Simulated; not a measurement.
# ZrV₂: reading a single point

```xyz
6
Lattice="0.0000 3.7426 3.7426 3.7426 0.0000 3.7426 3.7426 3.7426 0.0000" Properties=species:S:1:pos:R:3 pbc="T T T"
V     4.6782    4.6782    4.6782
V     4.6782    2.8069    2.8069
V     2.8069    2.8069    4.6782
V     2.8069    4.6782    2.8069
Zr    0.0000    0.0000    0.0000
Zr    1.8713    1.8713    1.8713
```

Level: PBE, spin-orbit coupling; 420 eV; 8×8×8 Γ-centred mesh; fermi-dirac occupations (width 0.1 eV); the program, fixed geometry.

The state carries no moments; the state need not be the lowest.

Forces: The forces vanish by the symmetry of the sites.
Formation energy: 0.07 eV an atom against the elements' usual phases (free molecules for gases, crystals otherwise, with no correction for O₂ or N₂), so at this geometry it isn't bound against them. Relaxing would lower it.
Charges: Bader charges in e: Zr +0.83, V -0.41. In the mean Zr gives up most and V takes most.
Electronic structure: It is a metal, with about 14 states/eV a cell as the mean within 0.25 eV of the Fermi level, mostly V d (61 %) and Zr d (23 %).
Stress: The pressure is -6.0 GPa (compression positive), so with the atoms held at these fractions the cell would first shrink.

Origin: a database entry at a rescaled volume. Caveats: no spin polarisation, so a magnetic state may lie lower.

The run behind this (6 atoms in its input) took 1.9 min (wall time) on 2 threads (processor not recorded). The program was a development build.
